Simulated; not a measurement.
# Two states of GdB₂Rh₃

```
CELL_PARAMETERS angstrom
10.94381 0.00000 0.00000
-2.73595 4.73882 0.00000
0.00000 0.00000 3.15169
ATOMIC_POSITIONS crystal
B 0.16665 0.66670 0.00000
B 0.66665 0.66670 0.00000
B 0.33330 0.33330 0.00000
B 0.83330 0.33330 0.00000
Gd 0.00000 0.00000 0.00000
Gd 0.50000 0.00000 0.00000
Rh 0.25000 0.00000 0.50000
Rh 0.75000 0.00000 0.50000
Rh 0.25000 0.50000 0.50000
Rh 0.75000 0.50000 0.50000
Rh 0.00000 0.50000 0.50000
Rh 0.50000 0.50000 0.50000
```

Single point with PBE, with U_eff = 2.87 eV on Gd f, U_eff = 1.63 eV on Rh d (atomic projectors). Cutoff 420 eV, PAW datasets, 2×4×6 Γ-centred k mesh, fermi-dirac filling (width 0.1 eV).

State A: Gd5 up, Gd6 down (collinear spin). State B: Gd5 up, Gd6 up (collinear spin).

Problem. Compare the two self-consistent states.

Solution. State B is lower by 1.5 meV an atom at zero smearing. So small a gap isn't resolved on this mesh where a state is a metal.

| state | free energy (meV/atom) | largest moment in a small sphere (μB) | net moment (μB/cell) | gap on mesh (eV) | pressure (GPa) | largest force (eV/Å) |
| --- | --- | --- | --- | --- | --- | --- |
| A | 1.2 | 7.10 | 0.00 | metal | -4.7 | 0.00 |
| B | 0.0 | 7.12 | 14.33 | metal | -4.6 | 0.00 |

Origin: a database entry at a rescaled volume. Caveats: the k mesh is coarse if the cell is a metal.

Timing: of two timed runs behind this (inputs of 12 atoms), the shorter took 2.9 min of wall time and the longer 3.9 min, on 2 threads (processor not recorded). The program was a development build.
